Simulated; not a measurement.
YN:

```
Y N
1.0
     0.00000    2.43850    2.43850
     2.43850    0.00000    2.43850
     2.43850    2.43850    0.00000
Y N
1 1
Cartesian
  0.0000 0.0000 0.0000
  2.4385 2.4385 2.4385
```

```yaml
Program: an electronic-structure code
Task: relaxation of cell and atoms
Functional: BLYP
Potentials_or_basis: built-in PAW
Cutoff: "420 eV (not typed: the program's choice for these potentials)"
k_mesh: 9 × 9 × 9
Occupations: fermi-dirac, width 0.05 eV
Spin: no spin polarisation
```

At the start: volume 14.50 Å³/atom.

Task: How do energy, volume and symmetry change on relaxing?

Result: It ends after 6 steps and the volume is 15.20 Å³/atom (+4.9 %); space group Fm-3m (No. 225, to 0.05 Å).

Step by step:
```
step  energy change (eV)  largest force (eV/Å)  volume (Å³)
   1              0.0000                0.0000        29.00
   2             -0.0296                0.0000        30.40
   3             -0.0297                0.0000        30.38
   4             -0.0336                0.0000        30.38
   5             -0.0335                0.0000        30.41
   6             -0.0335                0.0000        30.41
```

Final structure:
```yaml
crystal:
  lattice:
    - [0.00000, 2.47738, 2.47738]
    - [2.47738, 0.00000, 2.47738]
    - [2.47738, 2.47738, 0.00000]
  atoms:
    - { symbol: Y, position: [0.00000, 0.00000, 0.00000] }
    - { symbol: N, position: [0.50000, 0.50000, 0.50000] }
```

Caveat: the plane-wave basis is chosen anew once the cell has moved, so the energies of steps on either side of that aren't comparable; the pressure holds a Pulay correction of +0.3 GPa for the finite cutoff; the PAW data sets come from PBE, with cores solved anew for the run's functional, which leaves a small shift of forces and pressure.

The BLYP cell relaxation behind this (2 atoms in its input) needed 3.5 s of wall time on 2 threads of Arm Neoverse V2, with a peak memory of 0.29 GiB. Command: `dft run input.yaml --threads 2 --pin off --max-ram 5632MiB --backend cpu --events-out ev --progress --plain --runs-dir out`. The host was shared, and the program was a development build.
